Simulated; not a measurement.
**LuAl2Ge2**

Method: PBE, scalar-relativistic; no spin polarisation; PAW, 420 eV, 8×8×4 k-mesh, Gaussian smearing of 0.05 eV. The datasets are the program's generated set soft_2.

```yaml
crystal:
  lattice:
    - [4.28139, 0.00000, 0.00000]
    - [-2.14069, 3.70779, 0.00000]
    - [0.00000, 0.00000, 6.43962]
  atoms:
    - { symbol: Lu, position: [0.00000, 0.00000, 0.00000] }
    - { symbol: Al, position: [0.33333, 0.66667, 0.65093] }
    - { symbol: Al, position: [0.66667, 0.33333, 0.34907] }
    - { symbol: Ge, position: [0.33333, 0.66667, 0.25151] }
    - { symbol: Ge, position: [0.66667, 0.33333, 0.74849] }
```

The chain of runs began from a cell as deposited in COD, expanded in volume.

Cell and atoms are those of this level's equilibrium.

The cell has space group P-3m1 (read at 0.01 Å). In it the stress is 0.02, 0.02, 0.00, 0.00, 0.00, 0.00 GPa and the largest force component 0.001 eV/Å. Each change below starts from this cell, without further relaxation. Stress is in GPa, positive in compression, in the order xx, yy, zz, yz, xz, xy; energies are counted from the cell above and are free energies with the smearing's entropy, which match forces and stress in a metal.

Problem. One atom was moved along a Cartesian axis, and these forces appeared. Which atom, and about how far?
| atom | Fx (eV/Å) | Fy | Fz |
| --- | --- | --- | --- |
| Lu1 | 0.000 | 0.000 | -0.300 |
| Al2 | 0.000 | 0.000 | 0.055 |
| Al3 | 0.000 | 0.000 | 0.062 |
| Ge4 | 0.000 | 0.000 | 0.093 |
| Ge5 | 0.000 | 0.000 | 0.091 |

Solution. Atom 1 (Lu) is moved by 0.05 Å along z; the energy changes by 7.5 meV per cell.

Problem. One atom was moved along a Cartesian axis, and these forces appeared. Which atom, and about how far?
```tsv
atom	Fx (eV/Å)	Fy	Fz
Lu1	0.000	-0.246	0.000
Al2	0.000	0.020	-0.003
Al3	0.000	0.018	0.003
Ge4	0.000	0.109	0.005
Ge5	0.000	0.099	-0.005
```

Solution. Atom 1 (Lu) is moved by 0.05 Å along y; the energy changes by 6.1 meV per cell.

Problem. A single strain component, atoms carried along, gave the stress 1.21, 0.56, 0.49, -0.20, 0.00, 0.00. Which component, and about how large?

Solution. An engineering strain of -1 % in xx; the energy changes by 3.8 meV per cell.

Problem. What stress follows from an engineering strain of 2 % in xy, atoms carried along?

Solution. 0.12, -0.04, 0.02, -0.02, 0.38, -0.61 GPa; the energy changes by 4.2 meV per cell.
| atom | Fx (eV/Å) | Fy | Fz |
| --- | --- | --- | --- |
| Lu1 | 0.000 | 0.000 | 0.000 |
| Al2 | -0.116 | 0.004 | 0.000 |
| Al3 | 0.116 | -0.004 | 0.000 |
| Ge4 | -0.098 | 0.003 | -0.002 |
| Ge5 | 0.098 | -0.003 | 0.002 |
The change of the stress over the strain gives a clamped-atom stiffness of about 31 GPa for this component.
In a harmonic crystal the energy would rise by V(½Cε² − σ₀ε), with σ₀ the stress of the unstrained cell, = 3.9 meV, close to the run's value; the rest is anharmonic or numerical.

Problem. All atoms and the cell are disturbed at random:
```
CELL_PARAMETERS angstrom
4.28204 -0.02700 0.00052
-2.16440 3.68749 0.05452
0.00078 0.09514 6.36855
ATOMIC_POSITIONS crystal
Lu 0.02126 0.96899 0.99457
Al 0.32731 0.59678 0.64858
Al 0.64261 0.38429 0.35401
Ge 0.33322 0.67092 0.24456
Ge 0.67560 0.37902 0.75829
```
Give the energy change, the stress and the forces.

Solution. 1051.5 meV per cell; stress 11.33, 2.10, 4.22, -2.93, 3.47, -4.82 GPa.
| atom | Fx (eV/Å) | Fy | Fz |
| --- | --- | --- | --- |
| Lu1 | -0.854 | 1.130 | 0.435 |
| Al2 | -2.258 | 1.749 | -0.579 |
| Al3 | 1.700 | -1.247 | 0.184 |
| Ge4 | -1.045 | 0.737 | 0.050 |
| Ge5 | 2.457 | -2.369 | -0.090 |

Problem. All atoms and the cell are disturbed at random:
```xyz
5
Lattice="4.2772 -0.0397 0.0589 -2.1729 3.6993 -0.0322 0.0887 -0.0048 6.5021" Properties=species:S:1:pos:R:3 pbc="T T T"
Lu    0.0038    0.0096   -0.0168
Al    0.1514    2.3916    4.3150
Al    2.2409    1.2144    2.2757
Ge   -0.1021    2.4040    1.6477
Ge    2.0918    1.2901    4.8362
```
Give the energy change, the stress and the forces.

Solution. 467.7 meV per cell; stress 5.81, 0.53, -0.99, -0.92, -1.56, 0.15 GPa.
```tsv
atom	Fx (eV/Å)	Fy	Fz
Lu1	-0.276	-0.056	0.133
Al2	-1.726	1.082	-0.711
Al3	-1.594	-0.643	0.293
Ge4	1.726	0.861	-0.119
Ge5	1.868	-1.244	0.404
```

Scalar-relativistic only: spin–orbit splittings of the heavy atoms' levels are missing. The cell is a metal with an odd number of electrons, and spin polarisation wasn't tried.

Displacing Lu shifts load mainly onto Ge, as expected for a cation sitting between the polar Al-Ge layers with Ge as its nearest neighbours. The restoring force is nevertheless larger along z (-0.300 eV/Å) than along y (-0.246 eV/Å), and the difference comes from Al: its share rises for motion along z, while that of Ge falls slightly. This fits the geometry, since the Lu-Al directions are steeper than the Lu-Ge ones.

The shear stress that accompanies the xx strain, and the xz stress under xy strain, are the normal coupling of a trigonal crystal. Under xy shear, inversion symmetry keeps Lu force-free, but Al and Ge feel opposing forces within each buckled layer. Letting them relax would therefore soften the response, so 31 GPa is best read as an upper bound on the relaxed shear stiffness at this level. Because each displacement moves a whole sublattice, the restoring forces probe only zone-centre motion and don't establish dynamical stability at other wavevectors.

Time and hardware: 7 timed runs behind this (PBE single point; inputs of 5 atoms) took 1.3 to 11 s of wall time each (median 2.4 s), on 4 threads of AMD EPYC 9R45 (Zen 5). Launch command: `dft run input.yaml --threads 4 --pin off --max-ram 8192MiB --backend cpu --events-out ev --progress --plain --runs-dir out`. The hosts were shared, and the program was a development build.
